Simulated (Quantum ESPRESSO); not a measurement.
Set up this calculation in Quantum ESPRESSO 7.5, as the native input.

```
Task                : single point
Functional          : PBE
Potentials or basis : SSSP 1.3 efficiency PBE
Cutoff              : 1075 eV
Density cutoff      : 8599 eV
k mesh              : 7 × 7 × 7
Occupations         : fermi-dirac, width 0.05 eV
Spin                : no spin polarisation
Mixing beta         : 0.5
Most SCF iterations : 120
SCF threshold       : 2e-10 Ry
```

Ra:

```
Ra
1.0
    -2.52401    2.47124    2.60394
     2.57236   -2.45594    2.63699
     2.61616    2.54809   -2.58864
Ra
1
Direct
  0.00640 0.01041 0.02035
```

The cell isn't the ideal one: cell strained at random at fixed volume.

One way to write it, as run:

pw.in

```
&CONTROL
  calculation = 'scf'
  prefix = 'pwscf'
  outdir = './tmp'
  pseudo_dir = './pseudo'
  tprnfor = .true.
  tstress = .true.
  disk_io = 'nowf'
/
&SYSTEM
  ibrav = 0
  nat = 1
  ntyp = 1
  ecutwfc = 79
  ecutrho = 632
  nbnd = 16
  occupations = 'smearing'
  smearing = 'fd'
  degauss = 0.00367493
/
&ELECTRONS
  conv_thr = 2d-10
  electron_maxstep = 120
  mixing_beta = 0.5
/
ATOMIC_SPECIES
Ra   226.0254 Ra.paw.z_20.ld1.psl.v1.0.0-high.upf
CELL_PARAMETERS angstrom
  -2.5240130000    2.4712410000    2.6039380000
   2.5723640000   -2.4559390000    2.6369870000
   2.6161640000    2.5480910000   -2.5886360000
ATOMIC_POSITIONS crystal
Ra     0.0063970000    0.0104060000    0.0203470000
K_POINTS automatic
7 7 7 0 0 0
```

Potentials or basis: SSSP 1.3 efficiency PBE.

Run with:

```console
$ OMP_NUM_THREADS=1 pw.x -in pw.in > pw.out
```

It gave:

```json
{
  "Pressure": "-0.2 GPa",
  "Band gap on the k mesh": "none (metal or under the smearing width)"
}
```

Caveat: spin-orbit coupling is left out, which moves the levels of the heavy elements.

It took 6.1 min on 1 thread of Intel(R) Xeon(R) Platinum 8488C (Sapphire Rapids) (shared host), peak memory 0.74 GiB.
